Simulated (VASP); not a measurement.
HgS, 2 atoms in the cell. Symmetry: Fm-3m, No. 225, cubic system. Conventional cell: a = 5.582 Å, b = 5.582 Å, c = 5.582 Å, α = 90.00°, β = 90.00°, γ = 90.00°. Around Hg (site symmetry m-3m) lie 6 S at 2.79 Å. S (site symmetry m-3m) has 6 Hg at 2.79 Å as nearest neighbours. Measurements of this composition are mostly on another form, of space group No. 152.

| Item | Value |
| --- | --- |
| Program | VASP 6.6.1 |
| Task | single point |
| Functional | PBE |
| Potentials or basis | VASP PAW PBE potentials, release 64 (Hg, S) |
| Cutoff | 520 eV |
| k mesh | 8 × 8 × 8 |
| Occupations | fermi-dirac, width 0.05 eV |
| Spin | no spin polarisation |
| Further INCAR settings | ALGO = Normal; EDIFF = 1e-07; NBANDS = 16 |

Potentials or basis: VASP PAW PBE potentials, release 64 (Hg, S).

Launch:

```sh
$ cat potpaw_PBE.64/Hg/POTCAR potpaw_PBE.64/S/POTCAR > POTCAR
$ mpirun -np 1 vasp_std > vasp.out
```

Hardware: 1 thread of Intel(R) Xeon(R) 6975P-C (Granite Rapids), on a shared host.

Task: How long does it take, and how much memory?

Result: Wall time 10 s on 1 thread of Intel(R) Xeon(R) 6975P-C (Granite Rapids), with other jobs on the host, peak memory 0.17 GiB. Counts: scf iterations 13, k points 29.
